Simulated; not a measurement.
Method: r²SCAN, scalar-relativistic; no spin polarisation; PAW, 500 eV, 10×10×8 k-mesh, Gaussian smearing of 0.05 eV. The datasets are the program's generated set soft_2.

A compound XTe2 has these computed properties.

```yaml
Space_group: C2/m (No. 12)
Conventional_cell: a = 7.251 Å, b = 4.200 Å, c = 5.174 Å, α = 90.00°, β = 90.24°, γ = 90.00°
Volume: 26.27 Å³/atom
Band_gap: zero (metallic)
Density_of_states_at_the_Fermi_level: 0.41 states/(eV·atom)
Bader_charges: Te 0.13; X -0.27 e
Formation_energy_from_the_elements_0_K_uncorrected: -0.05 eV/atom
```

Sites: Te on 4i, X on 2a.

Q: Which element is X?
A. Au
B. Tl
C. Ir
D. Hg

A: A. X is Au, so the compound is AuTe2.

The chain of runs began from a cell as deposited in COD, expanded in volume. The relaxation kept the space group but changed the cell's proportions, one axis by 4 % at equal volume, so the results may not describe the measured structure. At a tolerance of 0.15 Å the relaxed cell reads as P-3m1. The database's entry of this formula in the relaxed cell's space group, C2/m, has axes of 4.415 × 5.070 × 7.195 Å and 26.84 Å³/atom (1988), the relaxed one 4.200 × 5.174 × 7.251 Å and 26.27.

Scalar-relativistic only: spin–orbit splittings of the heavy atoms' levels are missing. The cell is a metal with an odd number of electrons, and spin polarisation wasn't tried.

Wall-clock times with 3 atoms in the input, where recorded: r2SCAN single point, 2.1 min; r2SCAN fixed-volume relaxation (5 runs), 3.2 to 8.3 min each. They ran on 4 threads of Arm Neoverse N1. Launch command: `dft run input.yaml --threads 4 --pin off --max-ram 7168MiB --backend cpu --events-out ev --progress --plain --runs-dir out`. This isn't a like-for-like benchmark. The hosts were shared, and the program was a development build.
